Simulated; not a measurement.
# Sr2HN: relaxation

Where does the structure settle? Runs: cell and atoms relaxed (PAW).

Method: DFT PBEsol, frozen-core PAW, scalar-relativistic unless said.

2 further runs of the same task are left out: 2 set aside as unsound or not needed. Runs told in other sessions of the task aren't counted.

## 1. The starting structure

The structure is trigonal, space group R-3m (No. 166). The conventional cell has a = 3.813 Å, b = 3.813 Å, c = 18.907 Å, α = 90.00°, β = 90.00°, γ = 120.00°. Sr (site symmetry 3m) has 3 N at 2.59 Å and 3 H at 2.84 Å in its first shell of neighbours. Around H (site symmetry -3m) lie 6 Sr at 2.84 Å. N (site symmetry -3m) is surrounded by 6 Sr at 2.59 Å.

Structure file:

```cif
data_structure
_symmetry_space_group_name_H-M 'P 1'
_symmetry_Int_Tables_number 1
_cell_length_a 6.6758
_cell_length_b 6.6758
_cell_length_c 6.6758
_cell_angle_alpha 33.192
_cell_angle_beta 33.192
_cell_angle_gamma 33.192
_cell_volume 79.37
loop_
_atom_site_label
_atom_site_type_symbol
_atom_site_fract_x
_atom_site_fract_y
_atom_site_fract_z
_atom_site_occupancy
Sr1 Sr 0.76126 0.76126 0.76126 1
Sr2 Sr 0.23874 0.23874 0.23874 1
H1 H 0.00000 0.00000 0.00000 1
N1 N 0.50000 0.50000 0.50000 1
```

Cartesian axes are those of the input's lattice vectors. The structure goes back to a database entry.

## 2. Cell and atoms relaxed, PAW

Contents of input.yaml:

```yaml
crystal:
  lattice:
    - [1.90674884369, 1.10086195818, 6.302261]
    - [-1.90674884369, 1.10086195818, 6.302261]
    - [0.0, -2.20172391636, 6.302261]
  atoms:
    - { symbol: Sr, position: [0.76125588, 0.76125588, 0.76125588] }
    - { symbol: Sr, position: [0.23874412, 0.23874412, 0.23874412] }
    - { symbol: H, position: [0.0, 0.0, 0.0] }
    - { symbol: "N", position: [0.5, 0.5, 0.5] }
kpoints:
  mp_grid: { grid: [10, 10, 10] }
scf:
  occupations: { method: fermi_dirac, width: 0.1 }
hamiltonian:
  xc: pbesol
  pseudopotentials: { kind: paw }
relax:
  f_tol: 0.002
  max_steps: 80
  cell: {}
output:
  forces: true
  stress: true
  write_density: true
  write_potential: true
  elf: true
  volumetric_format: npy
```

Command:

```bash
$ dft run input.yaml --threads 2 --pin off --max-ram 6144MiB --backend cpu --events-out ev --progress --plain --runs-dir out
```

The program printed (excerpt; [...] marks lines left out):

```text
[...]
Pseudopotentials: kind: paw
Pseudopotential: Sr, paw, valence charge 10, recommended cutoff 420 eV (normal), Sr.paw
Pseudopotential: H, paw, valence charge 1, recommended cutoff 420 eV (normal), H.paw
Pseudopotential: N, paw, valence charge 5, recommended cutoff 420 eV (normal), N.paw
Functional definition: PBEsol
[...]
Crystal: 4 atoms, lattice volume = 79.373 Å³
Basis set: ecut = 420 eV, 1533 PW (Γ), FFT grids on a1−a2, a2, −a2+a3, exchange–correlation on 54×90×54 points (8 copies of the dense FFT grid, shifted against one another)
Bands: 17, of which v1, the nominal top of the filled ones, is band 13 counted from 1 (12 counted from 0)
Symmetry: 12 space group operations
Space group: R-3m (ITA 166), of the structure as read, at distance tolerance 4.3e-5 Å
k-points: 116 of 1000
[...]
SCF iter   1: F=—  HF=-7381.295776 eV  |F-HF|=—  |Δ(HF+E_count)|=         —  Δρ=9.79e-3  dr2=9.47e-2  ethr=1.77e-3  ⟨swp⟩=9.1  Hψ=13408  notcnv=0
[...]
relax step   1: F+E_penalty+E_count = -7381.27790662 eV  Δ(F+E_penalty+E_count) = +0.000e0 eV  max|allowed force component| = 1.289e-1 eV/Å  Δτ_max = 0.0000 Å  P = -1.770 GPa  Ω = 79.373 Å³  (6 SCF iters, dr2 threshold 1.00e-7 eV, accepted)
[...]
relax step   3: F+E_penalty+E_count = -7381.29251853 eV  Δ(F+E_penalty+E_count) = -1.461e-2 eV  max|allowed force component| = 1.226e-1 eV/Å  Δτ_max = 0.0106 Å  P = -0.553 GPa  Ω = 77.290 Å³  energy of the carried Pulay correction = +1.892e-3 eV  (8 SCF iters, accepted)
[...]
relax step   4: F+E_penalty+E_count = -7381.29424722 eV  Δ(F+E_penalty+E_count) = -1.729e-3 eV  max|allowed force component| = 7.567e-2 eV/Å  Δτ_max = 0.0099 Å  P = +0.191 GPa  Ω = 76.664 Å³  energy of the carried Pulay correction = +2.470e-3 eV  (6 SCF iters, dr2 threshold 4.00e-7 eV, accepted)
[...]
SCF iter   3: F=—  HF=-7381.294648 eV  |F-HF|=—  |Δ(HF+E_count)|=   1.06e-5  Δρ=5.71e-5  dr2=1.17e-6  ethr=4.68e-8  ⟨swp⟩=2.3  Hψ=3157  notcnv=0
```

## 3. The log goes on: cell and atoms relaxed by PAW

Output, continued:

```text
iter 4 did not close the SCF: its close was put off for the readings that it lacked (scf_convergence_deferred on its scf_iter line)
SCF iter   4: F=-7381.294648 eV  HF=-7381.294648 eV  |F-HF|=5.25e-9  |Δ(HF+E_count)|=   1.68e-7  Δρ=7.72e-6  dr2=2.79e-8  ethr=4.51e-9  ⟨swp⟩=2.2  Hψ=3497  notcnv=0
iter 5 did not close the SCF: its close was put off for the readings that it lacked (scf_convergence_deferred on its scf_iter line)
SCF iter   5: F=-7381.294648 eV  HF=-7381.294648 eV  |F-HF|=5.47e-9  |Δ(HF+E_count)|=   1.23e-8  Δρ=2.58e-6  dr2=6.92e-9  ethr=1.07e-10  ⟨swp⟩=2.0  Hψ=3192  notcnv=0
SCF iter   6: F=-7381.294648 eV  HF=-7381.294648 eV  |F-HF|=4.73e-11  |Δ(HF+E_count)|=   2.11e-9  Δρ=3.91e-7  dr2=1.06e-10  ethr=2.66e-11  ⟨swp⟩=6.2  Hψ=12772  notcnv=0
SCF 5 converged in 6 iterations: F = -7381.294648 eV  dr2 = 1.06e-10
relax step   5: F+E_penalty+E_count = -7381.29464832 eV  Δ(F+E_penalty+E_count) = -4.011e-4 eV  max|allowed force component| = 1.933e-3 eV/Å  Δτ_max = 0.0040 Å  P = -0.007 GPa  Ω = 76.783 Å³  energy of the carried Pulay correction = +2.360e-3 eV  (6 SCF iters, dr2 threshold 4.00e-7 eV, accepted)
Initial wavefunctions: pseudopotential atomic-orbital guess (no wavefunctions were taken with the density)
iter 1 solved again at ethr=1.02e-6 eV; its pass at ethr=3.10e-3 eV (dr2=2.66e-4 eV) is discarded
SCF iter   1: F=—  HF=-7381.292582 eV  |F-HF|=—  |Δ(HF+E_count)|=         —  Δρ=9.67e-5  dr2=1.26e-6  ethr=1.02e-6  ⟨swp⟩=3.1  Hψ=18908  notcnv=0
preconditioner: auto → none  [insulator: Δε(μ)=1.760 eV  Ē_g=13.624 eV  σ=0.100 eV  W_gap=1.00  n_scr=16 (ndim 8)  ℏωp=19.9 eV  f_vac=0.000  D(μ)=0.00/eV (n_scr^D=0)  ε∞_Penn≈3.1]
SCF iter   2: F=—  HF=-7381.292577 eV  |F-HF|=—  |Δ(HF+E_count)|=   4.65e-6  Δρ=4.51e-5  dr2=2.13e-7  ethr=4.84e-9  ⟨swp⟩=2.1  Hψ=3321  notcnv=0
SCF iter   3: F=—  HF=-7381.292578 eV  |F-HF|=—  |Δ(HF+E_count)|=   6.84e-7  Δρ=1.46e-5  dr2=2.90e-8  ethr=8.18e-10  ⟨swp⟩=2.0  Hψ=2550  notcnv=0
SCF iter   4: F=—  HF=-7381.292578 eV  |F-HF|=—  |Δ(HF+E_count)|=   7.94e-8  Δρ=9.22e-7  dr2=4.12e-10  ethr=1.11e-10  ⟨swp⟩=2.1  Hψ=2636  notcnv=0
SCF iter   5: F=—  HF=-7381.292578 eV  |F-HF|=—  |Δ(HF+E_count)|=  1.76e-10  Δρ=3.42e-7  dr2=9.46e-11  ethr=1.58e-12  ⟨swp⟩=2.0  Hψ=3297  notcnv=0
SCF iter   6: F=-7381.292578 eV  HF=-7381.292578 eV  |F-HF|=2.73e-12  |Δ(HF+E_count)|=  1.73e-11  Δρ=1.01e-7  dr2=6.91e-12  ethr=1.00e-12  ⟨swp⟩=7.3  Hψ=11121  notcnv=0
SCF 6 converged in 6 iterations: F = -7381.292578 eV  dr2 = 6.91e-12
relax step   6: F+E_penalty+E_count = -7381.29257825 eV  Δ(F+E_penalty+E_count) = +2.070e-3 eV  max|allowed force component| = 2.017e-3 eV/Å  Δτ_max = 0.0000 Å  P = -0.047 GPa  Ω = 76.783 Å³  stress off target by 5.10e-2 GPa  SCF on the basis re-selected at this cell (its energy is not comparable with the rows above)  (6 SCF iters)
basis re-selected at this cell: Δ(F+E_penalty+E_count) = +2.070e-3 eV, ΔP = -0.039 GPa vs the last step (what re-selecting the basis moved, of the pressure what is left beyond the Pulay correction that the steps carried, after the strain that the cell walked since its last selection, with what the two solves' SCF thresholds leave and, on support functions, any second-order correction that the steps lacked; it is no measure of the basis error at this ecutwfc). This SCF's stress stands 5.10e-2 GPa from its target on what of the cell is left free (relax.cell.stress_tol is 5.00e-2 GPa) and its largest allowed force component is 2.02e-3 eV/Å (relax.f_tol is 2.00e-3 eV/Å): not within both, so this SCF does not close the relaxation
Crystal: 4 atoms, lattice volume = 76.690 Å³
iter 1 solved again at ethr=1.45e-8 eV; its pass at ethr=3.10e-3 eV (dr2=3.77e-6 eV) is discarded
SCF iter   1: F=—  HF=-7381.292686 eV  |F-HF|=—  |Δ(HF+E_count)|=         —  Δρ=8.32e-5  dr2=5.41e-6  ethr=1.45e-8  ⟨swp⟩=3.0  Hψ=14986  notcnv=0
preconditioner: auto → none  [insulator: Δε(μ)=1.756 eV  Ē_g=13.623 eV  σ=0.100 eV  W_gap=1.00  n_scr=16 (ndim 8)  ℏωp=19.9 eV  f_vac=0.000  D(μ)=0.00/eV (n_scr^D=0)  ε∞_Penn≈3.1]
SCF iter   2: F=—  HF=-7381.292678 eV  |F-HF|=—  |Δ(HF+E_count)|=   8.75e-6  Δρ=3.24e-5  dr2=5.66e-7  ethr=1.45e-8  ⟨swp⟩=2.0  Hψ=3176  notcnv=0
SCF iter   3: F=—  HF=-7381.292678 eV  |F-HF|=—  |Δ(HF+E_count)|=   1.67e-7  Δρ=1.45e-5  dr2=1.09e-7  ethr=2.18e-9  ⟨swp⟩=2.2  Hψ=3283  notcnv=0
iter 4 did not close the SCF: its close was put off for the readings that it lacked (scf_convergence_deferred on its scf_iter line)
SCF iter   4: F=-7381.292678 eV  HF=-7381.292678 eV  |F-HF|=2.00e-10  |Δ(HF+E_count)|=   6.90e-8  Δρ=1.20e-6  dr2=1.29e-9  ethr=4.18e-10  ⟨swp⟩=2.4  Hψ=2673  notcnv=0
iter 5 did not close the SCF: its close was put off for the readings that it lacked (scf_convergence_deferred on its scf_iter line)
SCF iter   5: F=-7381.292678 eV  HF=-7381.292678 eV  |F-HF|=1.06e-10  |Δ(HF+E_count)|=  8.56e-10  Δρ=4.98e-7  dr2=1.70e-10  ethr=4.96e-12  ⟨swp⟩=2.1  Hψ=3486  notcnv=0
SCF iter   6: F=-7381.292678 eV  HF=-7381.292678 eV  |F-HF|=6.37e-12  |Δ(HF+E_count)|=  1.73e-11  Δρ=1.41e-7  dr2=8.63e-12  ethr=1.00e-12  ⟨swp⟩=5.2  Hψ=10783  notcnv=0
SCF 7 converged in 6 iterations: F = -7381.292678 eV  dr2 = 8.63e-12
relax step   7: F+E_penalty+E_count = -7381.29267789 eV  Δ(F+E_penalty+E_count) = -9.964e-5 eV  max|allowed force component| = 2.967e-4 eV/Å  Δτ_max = 0.0009 Å  P = +0.003 GPa  Ω = 76.690 Å³  energy of the carried Pulay correction = +8.579e-5 eV  (6 SCF iters, accepted)
iter 1 solved again at ethr=1.15e-6 eV; its pass at ethr=3.10e-3 eV (dr2=2.99e-4 eV) is discarded
SCF iter   1: F=—  HF=-7381.292607 eV  |F-HF|=—  |Δ(HF+E_count)|=         —  Δρ=4.36e-6  dr2=6.81e-9  ethr=1.15e-6  ⟨swp⟩=3.1  Hψ=18908  notcnv=0
eigensolver tolerance schedule: the retry pair's looser diagonalisation over-reported the residual by 43972.08 of it (diagonalisation noise at an unbounded share of the residual, at the tolerance the schedule requests for it); recorded, not acted on — ethr = c·dr2/N_el stays at c = 1.0e-1
preconditioner: auto → none  [insulator: Δε(μ)=1.758 eV  Ē_g=13.624 eV  σ=0.100 eV  W_gap=1.00  n_scr=16 (ndim 8)  ℏωp=19.9 eV  f_vac=0.000  D(μ)=0.00/eV (n_scr^D=0)  ε∞_Penn≈3.1]
SCF iter   2: F=—  HF=-7381.292599 eV  |F-HF|=—  |Δ(HF+E_count)|=   7.94e-6  Δρ=2.61e-6  dr2=5.74e-9  ethr=2.62e-11  ⟨swp⟩=4.3  Hψ=5932  notcnv=0
SCF iter   3: F=—  HF=-7381.292599 eV  |F-HF|=—  |Δ(HF+E_count)|=   1.13e-9  Δρ=1.63e-6  dr2=9.07e-10  ethr=2.21e-11  ⟨swp⟩=2.8  Hψ=3360  notcnv=0
SCF iter   4: F=—  HF=-7381.292599 eV  |F-HF|=—  |Δ(HF+E_count)|=  5.87e-10  Δρ=4.68e-7  dr2=1.77e-10  ethr=3.49e-12  ⟨swp⟩=2.0  Hψ=3248  notcnv=0
iter 5 did not close the SCF: its close was put off for the readings that it lacked (scf_convergence_deferred on its scf_iter line)
SCF iter   5: F=-7381.292599 eV  HF=-7381.292599 eV  |F-HF|=3.09e-11  |Δ(HF+E_count)|=  3.82e-11  Δρ=2.14e-7  dr2=3.91e-11  ethr=1.00e-12  ⟨swp⟩=2.0  Hψ=3056  notcnv=0
SCF iter   6: F=-7381.292599 eV  HF=-7381.292599 eV  |F-HF|=3.64e-12  |Δ(HF+E_count)|=  9.09e-12  Δρ=1.22e-7  dr2=1.22e-11  ethr=1.00e-12  ⟨swp⟩=5.4  Hψ=9727  notcnv=0
SCF 8 converged in 6 iterations: F = -7381.292599 eV  dr2 = 1.22e-11
relax step   8: F+E_penalty+E_count = -7381.29259867 eV  Δ(F+E_penalty+E_count) = +7.922e-5 eV  max|allowed force component| = 2.904e-4 eV/Å  Δτ_max = 0.0000 Å  P = +0.002 GPa  Ω = 76.690 Å³  stress off target by 2.03e-3 GPa  SCF on the basis re-selected at this cell (its energy is not comparable with the rows above)  (6 SCF iters)
basis re-selected at this cell: Δ(F+E_penalty+E_count) = +7.922e-5 eV, ΔP = -0.001 GPa vs the last step (what re-selecting the basis moved, of the pressure what is left beyond the Pulay correction that the steps carried, after the strain that the cell walked since its last selection, with what the two solves' SCF thresholds leave and, on support functions, any second-order correction that the steps lacked; it is no measure of the basis error at this ecutwfc). This SCF's stress stands 2.03e-3 GPa from its target on what of the cell is left free (relax.cell.stress_tol is 5.00e-2 GPa) and its largest allowed force component is 2.90e-4 eV/Å (relax.f_tol is 2.00e-3 eV/Å): within both
SCF converged after 6 iterations
Free energy (F): -7381.292599 eV
Harris-Foulkes:  -7381.292599 eV  (|F-HF|=3.64e-12)
Internal energy: -7381.292522 eV  (E = F + TS)
E sigma→0 (E₀):  -7381.292560 eV
Entropy (-TS):   -0.000077 eV (-0.019 meV/atom)
Fermi energy:    8.140180 eV
--- Per-component energies (eV) ---
  E_band       = -165.995022
  E_kinetic    = 634.354960
  E_local      = -1604.969449  (includes V_loc(G=0)·N_el)
  E_nonlocal   = 453.835648
  E_hartree    = 432.537760
  E_xc         = -413.041356
  E_vxc        = -412.398395  (∫ρ·V_xc dr)
  E_paw        = -5411.086273  (= ΣΔE_a)
  E_vpaw       = -101.892374  (= ΣTr[D̂ρ^β])
  E_aug_tail   = -0.000976  (compensation charges beyond the density's cutoff)
  E_ewald      = -1473.219629
  E_core_change = 0.296794  (= ΣΔE_core)
  E_smearing   = -0.000077  (= −TS)
  E_closure    = 0.000000  (closes the sum)
  Σ components = -7381.292599   (vs F -7381.292599, Δ=0.00e0)
--- Forces (eV/Å), atoms counted from 1 ---
  atom   1  Sr     0.00000000     0.00000000     0.00029041
  atom   2  Sr    -0.00000000    -0.00000000    -0.00029041
  atom   3  H      0.00000000     0.00000000     0.00000000
  atom   4  N     -0.00000000    -0.00000000     0.00000000
  max |Σ_I F_I| component: 3.47e-18 eV/Å
--- Stress (GPa, compression-positive) ---
        0.002028       0.000000      -0.000000
        0.000000       0.002028      -0.000000
       -0.000000      -0.000000       0.001142
  P = ⅓ Tr σ = 0.0017 GPa (0.017 kbar)
--- Band table (eV; the first three rows and the last of 116) ---
  k-point 0: bands = ["-26.4559", "-26.3407", "-9.2502", "-8.2888", "-8.2888", "-8.2206", "-8.1864", "-8.1864", "-3.2997", "3.5963", "5.4897", "6.8547", "6.8547", "11.5108", "11.7821", "11.8395", "11.8395"]
  k-point 1: bands = ["-26.4478", "-26.3380", "-9.2225", "-8.3682", "-8.3085", "-8.2595", "-8.2146", "-8.1936", "-3.2521", "3.6101", "5.6532", "6.8805", "6.8874", "11.0179", "11.5974", "11.9226", "11.9629"]
  k-point 2: bands = ["-26.4259", "-26.3314", "-9.1555", "-8.5518", "-8.4150", "-8.3572", "-8.2350", "-8.2151", "-3.1568", "3.7362", "6.0154", "6.8566", "6.9612", "10.4030", "10.6907", "11.8247", "12.1415"]
  k-point 115: bands = ["-26.4427", "-26.3543", "-9.0864", "-8.4355", "-8.2749", "-8.2749", "-8.2009", "-8.2009", "-3.2156", "3.3288", "6.4206", "6.8889", "6.8889", "9.2801", "11.9088", "12.0349", "12.0349"]
--- Relaxed structure (6 steps of the walk, 5 accepted, 2 SCFs on fresh bases) ---
  F+E_penalty+E_count = -7381.29259867 eV   max|allowed force component| = 2.904e-4 eV/Å   (the final SCF, on the basis selected at the relaxed cell)
  cell:  # Å, volume = 76.6897 Å³
    - [1.8830659766620257, 1.0871886485276456, 6.2433183292352945]
    - [-1.8830659766620257, 1.0871886485276456, 6.2433183292352945]
    - [1.308182472613132e-33, -2.1743772970552913, 6.2433183292352945]
  atoms:
    - { symbol: Sr, position: [0.760960799478691, 0.760960799478691, 0.760960799478691] }
    - { symbol: Sr, position: [0.23903920052130873, 0.23903920052130873, 0.23903920052130873] }
    - { symbol: H, position: [2.0070614888314184e-20, 2.007061488831427e-20, 2.0070614888314265e-20] }
    - { symbol: N, position: [0.49999999999999983, 0.49999999999999983, 0.49999999999999983] }
```

Wall time 46 s (2 threads of Arm Neoverse V1, shared host); peak memory 0.44 GiB.

The steps of the relaxation:

```csv
step,energy from step 1 (eV/cell),largest force component (eV/Å),pressure (GPa),volume (Å³)
1,0.0000,0.1289,-1.77,79.37
2x,0.0169,0.6282,2.54,75.05
3,-0.0146,0.1226,-0.55,77.29
4,-0.0163,0.0757,0.19,76.66
5,-0.0167,0.0019,-0.01,76.78
6,-0.0147,0.0020,-0.05,76.78
7,-0.0148,0.0003,0.00,76.69
8,-0.0147,0.0003,0.00,76.69
```

Step 1 is the start. Steps 6, 8 repeat the geometry before on a plane-wave basis chosen anew for that cell, so the energy can jump there without any move; the table keeps such jumps. 1 step was tried and not accepted (2; marked x where the table lists them).

| input's cell | before | after | change |
| --- | --- | --- | --- |
| a (Å) | 6.676 | 6.611 | -1.0 % |
| b (Å) | 6.676 | 6.611 | -1.0 % |
| c (Å) | 6.676 | 6.611 | -1.0 % |
| α (°) | 33.19 | 33.10 | -0.09° |
| β (°) | 33.19 | 33.10 | -0.09° |
| γ (°) | 33.19 | 33.10 | -0.09° |
| volume (Å³/atom) | 19.84 | 19.17 | -3.4 % |

The largest move, 0.01 Å, apart from the change of the cell, is shared by several atoms, Sr1 among them.

## 4. Results

| quantity | value |
| --- | --- |
| cell | a = 6.611 Å, b = 6.611 Å, c = 6.611 Å, α = 33.10°, β = 33.10°, γ = 33.10° |
| volume | 19.172 Å³/atom |

The volume changes by -3.4 %. Cautions: frozen-core PAW files fitted under PBE, their cores solved anew for the functional of the run.
